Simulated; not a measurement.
SiRu under changes of volume

One of the cells (12.399 Å³/atom); the others are scaled copies at fixed shape and fractional positions:

```
Ru Si
1.0
     2.91612    0.00000    0.00000
     0.00000    2.91612    0.00000
     0.00000    0.00000    2.91612
Ru Si
1 1
Direct
  0.00000 0.00000 0.00000
  0.50000 0.50000 0.50000
```

The cell comes from a database or a generator and needn't be the stable form of this composition.

```yaml
Program: an electronic-structure code
Functional: PBEsol
Potentials_or_basis: all-electron LAPW, scalar-relativistic
Cutoff: 271 eV (chosen from the basis error)
Basis_error_allowed: 0.0005 eV/atom
k_mesh: 9 × 9 × 9
Occupations: fermi-dirac, width 0.05 eV
Spin: no spin polarisation
```

| volume (Å³/atom) | energy over the lowest point (meV/atom) | pressure (GPa) |
| --- | --- | --- |
| 11.655 | 35.84 | 17.8 |
| 11.903 | 13.81 | 10.7 |
| 12.151 | 2.18 | 4.3 |
| 12.399 | 0.00 | -1.4 |
| 12.647 | 6.31 | -6.6 |
| 12.895 | ? | ? |
| 13.143 | 40.91 | -15.4 |

Problem. What does the run at 12.895 Å³/atom give?

Solution. Energy over the lowest point 20.22 meV/atom; pressure -11.2 GPa.

Worked out: A Birch-Murnaghan fit of order 3 (a polynomial in V^(-2/3)) to the other rows has its minimum at 12.34 Å³/atom with B0 = V·E''(V) = 279 GPa and B' = 4.3. It gives 20.18 meV/atom at 12.895 Å³/atom, against the run's 20.22, and -dE/dV = -11.3 GPa, against -11.2.

Energies are extrapolated to zero smearing.

Timing: 7 timed runs behind this (PBEsol single point; inputs of 2 atoms) needed 3.6 to 4.2 s of wall time each (median 3.9 s), on one thread of Intel Xeon 6975P-C (Granite Rapids). Launch command: `dft run input.yaml --threads 1 --pin off --max-ram 3072MiB --backend cpu --events-out ev --progress --plain --runs-dir out`. The hosts were shared with other jobs. The program was a development build.
